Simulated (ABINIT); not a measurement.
The system is Bi.

```
CELL_PARAMETERS angstrom
4.65841 0.00000 0.00000
0.00000 4.52639 0.00000
-0.34597 0.00000 6.51195
ATOMIC_POSITIONS crystal
Bi 0.25137 0.25000 0.74873
Bi 0.74863 0.75000 0.25127
Bi 0.24989 0.25000 0.24888
Bi 0.75011 0.75000 0.75112
```

| Property | Result |
| --- | --- |
| Program | ABINIT 10.8.3 (patched build) |
| Task | single point |
| Functional | PBEsol |
| Potentials or basis | JTH PAW PBE v2.0 |
| Cutoff | 599 eV |
| k mesh | 6 × 6 × 4 |
| Occupations | fermi-dirac, width 0.05 eV |
| Spin | no spin polarisation |

On this cell: pressure -1.4 GPa; largest force under 0.003 eV/Å; band gap on the k mesh none (metal or under the smearing width).

The same run follows on a disturbed copy (atoms moved at random, drawn with an rms of 0.05 Å):

```
CELL_PARAMETERS angstrom
4.65841 0.00000 0.00000
0.00000 4.52639 0.00000
-0.34597 0.00000 6.51195
ATOMIC_POSITIONS crystal
Bi 0.25250 0.24563 0.75367
Bi 0.74862 0.75232 0.24900
Bi 0.26131 0.24256 0.25110
Bi 0.74284 0.73549 0.75244
```

Problem. What changes?

Solution. The energy (extrapolated to zero smearing) moves by -1.4 meV/atom; pressure -1.3 GPa; largest force 0.132 eV/Å; band gap on the k mesh none (metal or under the smearing width).

Forces in eV/Å, atoms in the order of the input:
```
Bi  -0.046  0.123 -0.006
Bi   0.001  0.121 -0.006
Bi   0.008 -0.121  0.001
Bi   0.037 -0.123  0.010
```

Stress tensor (GPa, compression positive):
```
-2.02 -0.02  0.30
-0.02 -1.28 -0.01
 0.30 -0.01 -0.48
```

The energy falls, though the first cell shows no forces: that form is unstable against this distortion, unless noise or another electronic state is at work.

Caveats: the PAW data sets were made with another functional, which shifts forces and pressure a little; spin-orbit coupling is left out, which moves the levels of the heavy elements.

Cost: of two timed runs behind this (PBEsol single point; inputs of 4 atoms), the shorter took 3.9 min of wall time and the longer 6 min, on 4 MPI ranks of Intel Xeon Platinum 8259CL (Skylake/Cascade Lake). Launch command: `mpirun --bind-to none -np 4 abinit run.abi > log 2>&1`. The hosts were shared with other jobs, which can slow a run.
